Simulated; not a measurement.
## Li2S and Li2Se in the anti-fluorite type

The calculation used DFT PBE, scalar-relativistic, plane waves, PAW. All cells share a 420 eV cutoff and Γ-centred k meshes spaced at most about 0.3 Å⁻¹ (2π included). No spin polarisation.

The zero of energy is the elements' standard structures at the same level; no fitted shifts are applied.

Li2S in the anti-fluorite type (Fm-3m (No. 225); COD) has a = 5.706 Å, 15.48 Å³/atom, shortest distance 2.47 Å (Li–S), formation energy -1.358 eV/atom, a gap of 3.39 eV on its mesh:

```cif
data_structure
_symmetry_space_group_name_H-M 'P 1'
_symmetry_Int_Tables_number 1
_cell_length_a 4.0345
_cell_length_b 4.0345
_cell_length_c 4.0345
_cell_angle_alpha 60.000
_cell_angle_beta 60.000
_cell_angle_gamma 60.000
_cell_volume 46.44
loop_
_atom_site_label
_atom_site_type_symbol
_atom_site_fract_x
_atom_site_fract_y
_atom_site_fract_z
_atom_site_occupancy
Li1 Li 0.25000 0.25000 0.25000 1
Li2 Li 0.75000 0.75000 0.75000 1
S1 S 0.00000 0.00000 0.00000 1
```

**Question.** The element Se takes the place of S, and the cell is relaxed in the same type. What changes?

**Answer.** Li2Se (COD) has a = 6.006 Å, 18.06 Å³/atom, shortest distance 2.60 Å (Li–Se), formation energy -1.271 eV/atom, a gap of 2.98 eV on its mesh. The volume per atom changes by +16.6 % and the formation energy by +0.087 eV/atom (from unrounded values). The gap narrows by 0.41 eV. The covalent radius goes from 1.05 Å (S) to 1.20 Å (Se), a change of +0.15 Å, and the nearest contact of that site goes from 2.47 Å (S–Li) to 2.60 Å (Se–Li); the electronegativity goes from 2.58 to 2.55.

```yaml
crystal:
  lattice:
    - [0.00000, 3.00306, 3.00306]
    - [3.00306, 0.00000, 3.00306]
    - [3.00306, 3.00306, 0.00000]
  atoms:
    - { symbol: Li, position: [0.75000, 0.75000, 0.75000] }
    - { symbol: Li, position: [0.25000, 0.25000, 0.25000] }
    - { symbol: Se, position: [0.00000, 0.00000, 0.00000] }
```

Kohn–Sham gaps at this level usually fall short of measured ones. The reference forms of S and Se are held partly by dispersion forces, which this level lacks. A negative formation energy doesn't yet make a cell stable against other compositions.
